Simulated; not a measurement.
# GaSb: the change of energy above lowest point with volume scale

All results are calculated. Free energy against uniform scaling of the volume at fixed shape and fractions; periodic cell, basis, potentials, k mesh and filling as listed.

The cell before it is scaled or strained (space group Immm, No. 71):
```
GaSb
1.0
     -1.5559     2.6750     2.8933
      1.5559    -2.6750     2.8933
      1.5559     2.6750    -2.8933
Ga Sb
1 1
Direct
  0.00000 0.00000 0.00000
  0.50000 0.50000 0.00000
```

Settings of every row: functional PBEsol; dispersion none; potentials all-electron LAPW; k mesh 8x8x8; k shift 0x0x0; occupations fermi dirac; smearing width 0.1 eV; spin none.

Limits: coarse k mesh, up to 40 meV an atom off; the cell comes from a prototype or a list of computed structures and needn't be the stable phase.

```csv
row,volume scale,V (Å³/atom),energy above lowest point (meV/atom)
1,0.94,22.639,0
2,0.97,23.361,3
3,1,24.084,13.5
4,1.03,24.807,?
5,1.06,25.529,52.5
```

Question: what energy above lowest point should row 4 give?

Worked fit of energy above lowest point. Take u = (V_r/V)^(2/3) − 1 with V_r = 23.723 Å³ an atom, which is twice the finite (Eulerian) strain; such expansions in the strain, on which the Birch-Murnaghan equation of state is built, carry the rest volume and the bulk modulus. The shown rows have u = 0.03167, 0.0103, -0.01002, -0.04774. Least squares give energy above lowest point = 7.4 − 517.4 × u + 8952 × u² meV/atom; a straight line predicts inner rows, each left out in turn, worse (root mean square 8.9 against 0.042 meV/atom). All shown rows lie on it to the printed digit. Its lowest point lies at u = 0.0289, or V = 22.73 Å³ an atom, and the curvature there gives the bulk modulus at fixed shape and fractions, B = (4/9)(1 + u)² E″(u)/V = 59.4 GPa. Letting shape and atoms relax would as a rule lower it, by much in layered, chain or molecular crystals. The withheld row has u = -0.02935, so the fit gives 7.4 − 517.4 × (-0.02935) + 8952 × (-0.02935)² = 30.3 meV/atom.

The calculation gave 30.4 meV/atom. The fit lies 0.1 meV/atom (0.19 % of the column's range) below it, one unit of the last digit.

Cost: 5 timed runs behind this (inputs of 2 atoms) took 20 to 23 s of wall time each (median 20 s), on one thread of Intel Xeon at 2.3 GHz. The hosts were shared, so the times are rough. The program was a development build.
